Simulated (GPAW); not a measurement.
# BeTe (F-43m) in GPAW: further runs

The runs below take BeTe through equation of state, dielectric tensor, with vdW-DF-cx, PBE.

All numbers are computed with GPAW 26.7.0; they aren't measurements. Logs are shortened: lines on timing, memory, paths and dates and some standing lists are left out, and cuts for length are marked. The log counts tension as positive stress, the text compression.

### Step 1. The structure

The structure is cubic, space group F-43m (No. 216). The conventional cell has a = 5.540 Å, b = 5.540 Å, c = 5.540 Å, α = 90.00°, β = 90.00°, γ = 90.00°. Around Te (site symmetry -43m) lie 4 Be at 2.40 Å. Around Be (site symmetry -43m) lie 4 Te at 2.40 Å.

### Step 2. Equation of state, vdW-DF-cx

File run.py:

```python
from ase.eos import EquationOfState
from ase.io import Trajectory, read
from ase.units import GPa
from gpaw import GPAW, PW

atoms = read('BeTe.xyz')

traj = Trajectory('eos.traj', 'w')
volumes, energies = [], []
for x in [0.94, 0.96, 0.98, 1.0, 1.02, 1.04, 1.06]:
    a = atoms.copy()
    a.set_cell(atoms.cell * x**(1 / 3), scale_atoms=True)
    calc = GPAW(mode=PW(800),
                xc={'name': 'vdW-DF-cx', 'backend': 'libvdwxc'},
                kpts={'size': (7, 7, 7), 'gamma': True},
                occupations={'name': 'fermi-dirac', 'width': 0.05},
                nbands=11,
                convergence={'density': 1e-05, 'energy': 1e-05},
                maxiter=150,
                txt=f'eos-{x:.2f}.txt')
    a.calc = calc
    energies.append(a.get_potential_energy(force_consistent=True))
    volumes.append(a.get_volume())
    calc.write(f'eos-{x:.2f}.gpw')
    traj.write(a)
    print(f'{x:.2f} {volumes[-1]:10.4f} A^3 {energies[-1]:14.6f} eV', flush=True)

v0, e0, B = EquationOfState(volumes, energies, eos='birchmurnaghan').fit()
print(f'V0 = {v0:.4f} A^3, E0 = {e0:.6f} eV, B0 = {B / GPa:.2f} GPa')
```

File BeTe.xyz:

```xyz
2
Lattice="0.0000000000 2.7700000000 2.7700000000 2.7700000000 0.0000000000 2.7700000000 2.7700000000 2.7700000000 0.0000000000" Properties=species:S:1:pos:R:3 pbc="T T T"
Te     4.1550000000      4.1550000000      4.1550000000
Be     0.0000000000      0.0000000000      0.0000000000
```

Potentials or basis: GPAW PAW data sets (gpaw-data 1.2.1), pw.

The run is started by

```bash
OMP_NUM_THREADS=1 python run.py
```

Output:

```text
__  _  _
 | _ |_)|_||  |
 |__||  | ||/\| - 26.7.0

Input parameters:
  mode=PW(ecut=800.0),
  convergence={'density': 1e-05, 'energy': 1e-05},
  kpts=MonkhorstPack(size=(7, 7, 7), gamma=True),
  maxiter=150,
  nbands=11,
  occupations=Occupations(name='fermi-dirac', width=0.05),
  xc=XC(name='vdW-DF-cx', backend='libvdwxc')

Diagonalizing LCAO Hamiltonian
Converting LCAO to pw mode

                    Te

       Be

Atoms  # Å, Bohr magnetons
|   | symbol |        x |        y |        z |    initial magnetic moments |
|---|--------|----------|----------|----------|-----------------------------|
| 0 |     Te | 4.098844 | 4.098844 | 4.098844 | ( 0.0000,  0.0000,  0.0000) |
| 1 |     Be | 0.000000 | 0.000000 | 0.000000 | ( 0.0000,  0.0000,  0.0000) |

Unit cell  # Å
| periodic |        x |        y |        z |  lengths |    angles |
|----------|----------|----------|----------|----------|-----------|
|      yes | 0.000000 | 2.732563 | 2.732563 | 3.864428 | 60.000000 |
|      yes | 2.732563 | 0.000000 | 2.732563 | 3.864428 | 60.000000 |
|      yes | 2.732563 | 2.732563 | 0.000000 | 3.864428 | 60.000000 |

Number of symmetries: 24
Symmetry operations  # r_c * U_cc + t_c -> r_c
|    | kind |            matrix            |
|----|------|------------------------------|
|  0 |  E   |  1, 0, 0,  0, 1, 0,  0, 0, 1 |
|  1 |  σ   |  1, 0, 0,  0, 0, 1,  0, 1, 0 |
|  2 |  σ   |  1, 0,-1,  0, 1,-1,  0, 0,-1 |
|  3 |  C3  |  1, 0,-1,  0, 0,-1,  0, 1,-1 |
|  4 |  C3  |  1,-1, 0,  0,-1, 1,  0,-1, 0 |
|  5 |  σ   |  1,-1, 0,  0,-1, 0,  0,-1, 1 |
|  6 |  σ   |  0, 1, 0,  1, 0, 0,  0, 0, 1 |
|  7 |  C3  |  0, 1, 0,  0, 0, 1,  1, 0, 0 |
|  8 |  C2  |  0, 1,-1,  1, 0,-1,  0, 0,-1 |
|  9 |  S4  |  0, 1,-1,  0, 0,-1,  1, 0,-1 |
| 10 |  C3  |  0, 0, 1,  1, 0, 0,  0, 1, 0 |
| 11 |  σ   |  0, 0, 1,  0, 1, 0,  1, 0, 0 |
| 12 |  S4  |  0, 0,-1,  1, 0,-1,  0, 1,-1 |
| 13 |  C3  |  0, 0,-1,  0, 1,-1,  1, 0,-1 |
| 14 |  S4  |  0,-1, 1,  1,-1, 0,  0,-1, 0 |
| 15 |  C2  |  0,-1, 1,  0,-1, 0,  1,-1, 0 |
| 16 |  C3  |  0,-1, 0,  1,-1, 0,  0,-1, 1 |
| 17 |  S4  |  0,-1, 0,  0,-1, 1,  1,-1, 0 |
| 18 |  S4  | -1, 1, 0, -1, 0, 1, -1, 0, 0 |
| 19 |  C3  | -1, 1, 0, -1, 0, 0, -1, 0, 1 |
| 20 |  C3  | -1, 0, 1, -1, 1, 0, -1, 0, 0 |
| 21 |  S4  | -1, 0, 1, -1, 0, 0, -1, 1, 0 |
| 22 |  σ   | -1, 0, 0, -1, 1, 0, -1, 0, 1 |
| 23 |  C2  | -1, 0, 0, -1, 0, 1, -1, 1, 0 |

BZ-sampling:
  Number of BZ points: 343
  Number of IBZ points: 20

  Monkhorst-Pack size: [7, 7, 7]
  Monkhorst-Pack shift: [0, 0, 0]

K-points  # in reciprocal-cell coordinates
|     |                                coordinates |     weight |
|-----|--------------------------------------------|------------|
|   0 | (  0.00000000,   0.00000000,   0.00000000) | 0.00291545 |
|   1 | (  0.14285714,   0.14285714,   0.00000000) | 0.01749271 |
|   2 | (  0.14285714,   0.14285714,   0.14285714) | 0.02332362 |
|   3 | (  0.28571429,   0.14285714,   0.14285714) | 0.03498542 |
|   4 | (  0.28571429,   0.28571429,   0.00000000) | 0.01749271 |
|   5 | (  0.28571429,   0.28571429,   0.14285714) | 0.06997085 |
|   6 | (  0.28571429,   0.28571429,   0.28571429) | 0.02332362 |
|   7 | (  0.42857143,  -0.28571429,  -0.28571429) | 0.03498542 |
|   8 | (  0.42857143,   0.28571429,  -0.42857143) | 0.13994169 |
|   9 | (  0.42857143,   0.28571429,  -0.28571429) | 0.06997085 |
| ... |                                            |            |
|  19 | (  0.42857143,   0.42857143,   0.42857143) | 0.02332362 |

Plane wave coefficients: 2112
Cutoff: 800.0 eV

Spin-components: 1 (collinear spins)
Bands:           11
Projectors:      8
Spin-degeneracy: 2
Datatype:        complex128

Parallelization:
  kpt:    1
  domain: 1
  band:   1

Density:
  Valence electrons: 8.0
  Components: 1
  Grid points: [27 27 27]
  Charge: 0.0  # |e|

Potential:
  Grid points: [27 27 27]

species:
  Te:
    name:    Tellurium
    Z:       52.0
    valence: 6
    core:    46
    charge:  0.0  # [|e|]
    compensation charges:
      type: gauss
      rc: 0.36  # [Å]
      lmax: 2
    cutoffs:
      filter: 2.09  # [Å]
      core: 3.17  # [Å]
    projectors
    | kind |    occ | energy [eV] | rcut [Å] |
    |------|--------|-------------|----------|
    |   5s |  2.000 |     -15.089 |    1.180 |
    |   5p |  4.000 |      -5.955 |    1.196 |
    |    s |        |      12.123 |    1.180 |
    |    p |        |      21.256 |    1.196 |
    |    d |        |       0.000 |    1.238 |

    Using partial waves for Te as LCAO basis

  Be:
    name:    Beryllium
    Z:       4.0
    valence: 2
    core:    2
    charge:  0.0  # [|e|]
    compensation charges:
      type: gauss
      rc: 0.25  # [Å]
      lmax: 2
    cutoffs:
      filter: 1.42  # [Å]
      core: 1.77  # [Å]
    projectors
    | kind |    occ | energy [eV] | rcut [Å] |
    |------|--------|-------------|----------|
    |   2s |  2.000 |      -5.610 |    0.794 |
    |   2p |  0.000 |      -2.018 |    0.794 |
    |    s |        |      21.602 |    0.794 |

    Using partial waves for Be as LCAO basis

Reference energy: -185188.868407  # eV

eigensolver:
  PPCG
  Converge bands: occupied
  niter=2

density mixing:
  MSR1-Mixer
  Pratt-step length: 0.05
  Maximum mixing coefficient: 0.75
  Old densities: 10
  SVD Regularization: 0.005
  Good broyden scale: 1.0
  Trust region scale: 1.0
  Backstep threshold: 4.0
  History deletion threshold: 6.0
  Fourier metric: weight=20.0, sigma=0.015

occupation numbers:
  Fermi-Dirac:
    width: 0.0500  # eV

poisson solver:
  ecut: 6400.0  # eV

xc functional:
  name: vdW-DF-cx with libvdwxc
  Mode: serial
  Semilocal: GGA_X_LV_RPW86+LDA_C_PW with 2 nearest neighbor stencil
  Local blocksize: 54 x 54 x 54
  PAW datasets: PBE

convergence criteria:
- Maximum integral of absolute [dens]ity change: 1e-05 electrons / valence electron
- Maximum [total energy] change in last 3 cyles: 1e-05 eV / valence electron
- Maximum integral of absolute [eigenst]ate change: 4e-08 eV^2 / valence electron
maximum number of iterations: 150

SCF iterations
|iter     | |      energy | eigst |  dens |
|---------|-|-------------|-------|-------|
|iter:   1| |   46.800077 | -0.13 |       |
|iter:   2| |   46.816231 | -2.13 | -0.92 |
|iter:   3| |   46.921709 | -2.27 | -0.95 |
|iter:   4| |   46.921148 | -3.21 | -1.57 |
|iter:   5| |   46.920588 | -4.63 | -2.16 |
|iter:   6| |   46.920541 | -5.91 | -2.71 |
|iter:   7| |   46.920540c| -7.48c| -3.71 |
|iter:   8| |   46.920540c| -8.54c| -4.15 |
|iter:   9| |   46.920540c| -9.48c| -5.41c|

Converged in 9 steps
Energy contributions relative to reference atoms: (reference = -185188.868407)

Energy contributions:
  Kinetic:          21.319012
  Coulomb:         -18.600420
  Zero:              0.004400
  External:          0.000000
  Xc:               44.197547
  Entropy:          -0.000000
  Spinorbit:         0.000000
  ----------------------------
  Free energy:      46.920540
  Extrapolated:     46.920540

dipole moment: (-0.289345, -0.289345, -0.289345)  # |e|*Ang

Fermi level: 6.875
Eigenvalues  # (at kpt = [0.000, 0.000, 0.000])
| band index |      eig [eV] | occ [0-2] |
|------------|---------------|-----------|
|          0 |        -6.909 |     2.000 |
|          1 |         6.006 |     2.000 |
|          2 |         6.006 |     2.000 |
|          3 |         6.006 |     2.000 |
|          4 |         9.594 |     0.000 |
|          5 |         9.594 |     0.000 |
|          6 |         9.594 |     0.000 |
|          7 |        10.546 |     0.000 |
|          8 |        14.461 |     0.000 |
|          9 |        16.664 |     0.000 |
|         10 |        16.737 |     0.000 |

Gap: 1.785 eV
Transition (v -> c):
  (s=0, k=0, n=3, [0.00, 0.00, 0.00]) -> (s=0, k=16, n=4, [0.43, 0.43, 0.00])
Direct/indirect transitions are different
Direct gap: 3.589 eV
Transition at: (s=0, k=0, n=3, [0.00, 0.00, 0.00])
# Writing to eos-0.96.gpw (mode='')
```

It took 51 s on 1 thread of Intel Xeon 6975P-C (Granite Rapids), shared host; peak memory 0.4 GiB.

What came out:

```
Equilibrium volume : 22.49 Å³/atom (rough: see the caveat)
Bulk modulus       : 59 GPa (rough)
```

Energy against volume, from the lowest point:
```csv
volume (Å³/atom),energy (meV/atom)
19.979,62.48
20.404,41.62
20.829,25.48
21.254,13.62
21.679,5.65
22.104,1.21
22.529,0.00
```

Caveat: the minimum lies near or beyond the end of the volumes run; the PAW data sets were made with another functional, which shifts forces and pressure a little. The run has no spin-orbit coupling, so splittings on Te are missing.

### Step 3. Dielectric tensor, PBE

This run uses another cell than the first one, of 19.98 Å³/atom, 0.940 times its volume.

File run.py:

```python
import numpy as np
from ase import Atoms
from ase.dft.bandgap import bandgap
from ase.io import write
from gpaw import GPAW, PW
from gpaw.response.df import DielectricFunction

atoms = Atoms(['Te', 'Be'],
              cell=[[0.0, 2.7134535211, 2.7134535211],
                    [2.7134535211, 0.0, 2.7134535211],
                    [2.7134535211, 2.7134535211, 0.0]],
              scaled_positions=[[0.75, 0.75, 0.75],
                                [0.0, 0.0, 0.0]],
              pbc=True)

calc = GPAW(mode=PW(650),
            xc='PBE',
            kpts={'size': (7, 7, 7), 'gamma': True},
            occupations={'name': 'fermi-dirac', 'width': 0.001},
            nbands=11,
            convergence={'density': 1e-06},
            maxiter=150,
            txt='gpaw.txt')
atoms.calc = calc
energy = atoms.get_potential_energy()
calc.write('gs.gpw')
write('result.traj', atoms)
print(f'Energy: {energy:.6f} eV')
print('Fermi level:', round(calc.get_fermi_level(), 4), 'eV')
print(f'Gap: {bandgap(calc)[0]:.4f} eV, direct: {bandgap(calc, direct=True)[0]:.4f} eV')

for size in [(21, 21, 21)]:
    name = 'x'.join(str(n) for n in size)
    dense = calc.fixed_density(kpts={'size': size, 'gamma': True},
                               nbands=30, convergence={'bands': 24, 'eigenstates': 1e-7},
                               update_fermi_level=True, txt=f'dense-{name}.txt')
    dense.write(f'{name}.gpw', mode='all')
    df = DielectricFunction(f'{name}.gpw', frequencies=np.array([0.0]), hilbert=False, eta=0.001,
                            ecut=80, nbands=24, intraband=False, txt=f'df-{name}.txt')
    for xc in ['RPA']:
        for direction in ['x', 'y', 'z', [0, 1, 1], [1, 0, 1], [1, 1, 0]]:
            e0, e = df.get_macroscopic_dielectric_constant(xc=xc, direction=direction)
            print(f'{name} {xc} {direction}: {e0:.4f} without, {e:.4f} with local fields')
```

Potentials or basis: GPAW PAW data sets (gpaw-data 1.2.1), pw.

The run is started by

```bash
OMP_NUM_THREADS=1 python run.py
```

gpaw.txt:

```text
__  _  _
 | _ |_)|_||  |
 |__||  | ||/\| - 26.7.0

Input parameters:
  mode=PW(ecut=650.0),
  convergence={'density': 1e-06},
  kpts=MonkhorstPack(size=(7, 7, 7), gamma=True),
  maxiter=150,
  nbands=11,
  occupations=Occupations(name='fermi-dirac', width=0.001),
  xc=XC(name='PBE')

Diagonalizing LCAO Hamiltonian
Converting LCAO to pw mode

                    Te

       Be

Atoms  # Å, Bohr magnetons
|   | symbol |        x |        y |        z |    initial magnetic moments |
|---|--------|----------|----------|----------|-----------------------------|
| 0 |     Te | 4.070180 | 4.070180 | 4.070180 | ( 0.0000,  0.0000,  0.0000) |
| 1 |     Be | 0.000000 | 0.000000 | 0.000000 | ( 0.0000,  0.0000,  0.0000) |

Unit cell  # Å
| periodic |        x |        y |        z |  lengths |    angles |
|----------|----------|----------|----------|----------|-----------|
|      yes | 0.000000 | 2.713454 | 2.713454 | 3.837403 | 60.000000 |
|      yes | 2.713454 | 0.000000 | 2.713454 | 3.837403 | 60.000000 |
|      yes | 2.713454 | 2.713454 | 0.000000 | 3.837403 | 60.000000 |

Number of symmetries: 24
Symmetry operations  # r_c * U_cc + t_c -> r_c
|    | kind |            matrix            |
|----|------|------------------------------|
|  0 |  E   |  1, 0, 0,  0, 1, 0,  0, 0, 1 |
|  1 |  σ   |  1, 0, 0,  0, 0, 1,  0, 1, 0 |
|  2 |  σ   |  1, 0,-1,  0, 1,-1,  0, 0,-1 |
|  3 |  C3  |  1, 0,-1,  0, 0,-1,  0, 1,-1 |
|  4 |  C3  |  1,-1, 0,  0,-1, 1,  0,-1, 0 |
[... 129 lines left out ...]
  History deletion threshold: 6.0
  Fourier metric: weight=20.0, sigma=0.015

occupation numbers:
  Fermi-Dirac:
    width: 0.0010  # eV

poisson solver:
  ecut: 5200.0  # eV

xc functional:
  name: PBE with 2 nearest neighbor stencil

convergence criteria:
- Maximum integral of absolute [dens]ity change: 1e-06 electrons / valence electron
- Maximum [total energy] change in last 3 cyles: 0.0005 eV / valence electron
- Maximum integral of absolute [eigenst]ate change: 4e-08 eV^2 / valence electron
maximum number of iterations: 150

SCF iterations
|iter     | |      energy | eigst |  dens |
|---------|-|-------------|-------|-------|
|iter:   1| |   -7.699000 | -0.13 |       |
|iter:   2| |   -7.668589 | -2.24 | -0.87 |
|iter:   3| |   -7.495714 | -2.13 | -0.91 |
|iter:   4| |   -7.495522 | -3.10 | -1.53 |
|iter:   5| |   -7.496235c| -4.23 | -2.05 |
|iter:   6| |   -7.496282c| -5.49 | -2.66 |
|iter:   7| |   -7.496282c| -7.11 | -3.78 |
|iter:   8| |   -7.496283c| -7.99c| -4.17 |
|iter:   9| |   -7.496283c| -8.66c| -5.28 |
|iter:  10| |   -7.496283c| -9.41c| -5.79 |
|iter:  11| |   -7.496283c|-10.26c| -6.82c|

Converged in 11 steps
Energy contributions relative to reference atoms: (reference = -185188.868407)

Energy contributions:
  Kinetic:          24.085972
  Coulomb:         -21.037235
  Zero:              0.122163
  External:          0.000000
  Xc:              -10.667182
  Entropy:          -0.000000
  Spinorbit:         0.000000
  ----------------------------
  Free energy:      -7.496283
  Extrapolated:     -7.496283

dipole moment: (-0.204727, -0.204727, -0.204727)  # |e|*Ang

Fermi level: 7.499
Eigenvalues  # (at kpt = [0.000, 0.000, 0.000])
| band index |      eig [eV] | occ [0-2] |
|------------|---------------|-----------|
|          0 |        -6.765 |     2.000 |
|          1 |         6.310 |     2.000 |
|          2 |         6.310 |     2.000 |
|          3 |         6.310 |     2.000 |
|          4 |         9.828 |     0.000 |
|          5 |         9.828 |     0.000 |
|          6 |         9.828 |     0.000 |
|          7 |        10.992 |     0.000 |
|          8 |        14.801 |     0.000 |
|          9 |        17.028 |     0.000 |
|         10 |        17.058 |     0.000 |

Gap: 1.758 eV
Transition (v -> c):
  (s=0, k=0, n=3, [0.00, 0.00, 0.00]) -> (s=0, k=16, n=4, [0.43, 0.43, 0.00])
Direct/indirect transitions are different
Direct gap: 3.518 eV
Transition at: (s=0, k=0, n=3, [0.00, 0.00, 0.00])
# Writing to gs.gpw (mode='')
```

df-21x21x21.txt:

```text
FrequencyGridDescriptor(from 0.000 to 0.000 eV, 1 points)
FrequencyGridDescriptor(from 0.000 to 0.000 eV, 1 points)

Calculating chi0 body with:
    Ground state adapter containing:
    Number of spins: 1
    Number of kpoints: 9261
    Number of irreducible kpoints: 286
    Number of completely occupied states: 4
    Number of partially occupied states: 4

    Linear response parametrization:
    q_c: [0.0, 0.0, 0.0]
    Number of frequency points: 1
    Planewave cutoff: 80.0
    Number of bands: 24
    Number of planewaves: 59
    Broadening (eta): 0.001

Integrating chi0 body.

Symmetries of q_c:
    Direct symmetries (Uq -> q): 24
    Indirect symmetries (TUq -> q): 24
In total 48 allowed symmetries.

Integral kind: response function

Calculating chi0 optical extensions with:
    Ground state adapter containing:
    Number of spins: 1
    Number of kpoints: 9261
    Number of irreducible kpoints: 286
    Number of completely occupied states: 4
    Number of partially occupied states: 4

    Linear response parametrization:
    Number of frequency points: 1
    Planewave cutoff: 80.0
    Number of bands: 24
    Number of planewaves: 59
    Broadening (eta): 0.001
Integrating chi0 head and wings.

Symmetries of q_c:
    Direct symmetries (Uq -> q): 24
    Indirect symmetries (TUq -> q): 24
In total 48 allowed symmetries.

Integral kind: response function wings

Finished calculating chi0
```

It took 3.8 min on 1 thread of Arm Neoverse V2, shared host; peak memory 0.54 GiB.

Results:

```
Free energy                             : -7.4963 eV
Band gap on the k mesh                  : 1.76 eV, indirect (least direct gap 3.52 eV)
Electronic dielectric tensor (diagonal) : 7.04
```

Electronic dielectric tensor:
```
7.04 0.00 0.00
0.00 7.04 0.00
0.00 0.00 7.04
```

Caveat: the long-wavelength limit can be off by a per cent or two; spin-orbit coupling is left out, which moves the levels of the heavy elements; an odd mesh through Γ misses points on the zone boundary, where band edges often lie.

(Continued in part 2 of 2.)
